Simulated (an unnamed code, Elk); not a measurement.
**N: Fourier components of the all-electron density**

```
N
1.0
     3.62900    0.00000    0.00000
    -1.81450    3.14281    0.00000
     0.00000    0.00000    5.89000
N
2
Direct
  0.33333 0.66667 0.25000
  0.66667 0.33333 0.75000
```

Atom numbers follow the list: N1, N2.

Conventional cell: a = 3.629 Å, b = 3.629 Å, c = 5.890 Å, α = 90.00°, β = 90.00°, γ = 120.00°. N (atom 1) has 12 N at 3.61 to 3.63 Å as nearest neighbours.

The cell comes from COD entry 1539196, which wasn't checked; take it as a given geometry.

The calculation used Elk 11.2.3 with local patches, DFT, PBE, all-electron APW+lo, Dirac cores, scalar-relativistic bands.

Numerical set-up: a Γ-centred 8×8×4 k mesh, Fermi–Dirac smearing of 0.0136 eV, R·Kmax = 8 on the mean sphere radius, lmax = 10, no spin polarisation; the unnamed code's LAPW agrees with Elk's plain run of this crystal in finding no gap (where the two part, Elk's levels and gaps are left out).

|F| is in electrons for the cell listed above (2 atoms), for atoms at rest (no thermal factor, no anomalous dispersion); h k l refer to that cell's reciprocal vectors, one member of each set of equal d and |F|.

| h k l | count | d (Å) | sin θ/λ (1/Å) | F modulus (e) |
| --- | --- | --- | --- | --- |
| 0 0 1 | 2 | 5.8900 | 0.085 | 0.00 |
| 1 0 0 | 6 | 3.1428 | 0.159 | 5.15 |
| 0 0 2 | 2 | 2.9450 | 0.170 | 9.95 |
| 1 -1 1 | 12 | 2.7728 | 0.180 | 8.31 |
| 1 0 2 | 12 | 2.1490 | 0.233 | 4.01 |
| 0 0 3 | 2 | 1.9633 | 0.255 | 0.00 |
| 1 -2 0 | 6 | 1.8145 | 0.276 | 6.94 |
| 1 -2 1 | 12 | 1.7341 | 0.288 | ? |
| 0 1 -3 | 12 | 1.6651 | 0.300 | 5.54 |
| 2 -2 0 | 6 | 1.5714 | 0.318 | 3.02 |
| 1 1 2 | 12 | 1.5448 | 0.324 | 5.94 |
| 2 0 1 | 12 | 1.5183 | 0.329 | 5.06 |
| 0 0 4 | 2 | 1.4725 | 0.340 | 5.67 |
| 0 2 2 | 12 | 1.3864 | 0.361 | 2.66 |
| 1 -1 4 | 12 | 1.3334 | 0.375 | 2.56 |
| 1 1 3 | 12 | 1.3326 | 0.375 | 0.00 |
| 2 0 3 | 12 | 1.2268 | 0.408 | 4.08 |
| 1 2 0 | 12 | 1.1879 | 0.421 | ? |
| 0 0 5 | 2 | 1.1780 | 0.424 | ? |
| 3 -1 1 | 24 | 1.1644 | 0.429 | 3.87 |

(1) Fill in the row 1 -2 1.

(2) Fill in the row 0 0 5.

(3) Fill in the row 1 2 0.

(4) What is F(000)?

## Answers

(1) |F| = 0.00 e.

(2) |F| = 0.00 e.

(3) |F| = 2.28 e.

(4) The number of electrons in the cell, 14.

Wall-clock times with 2 atoms in the input: unnamed code, 6 s on one thread (processor not recorded). Some hosts were shared, so the times are rough. The unnamed code was a development build.
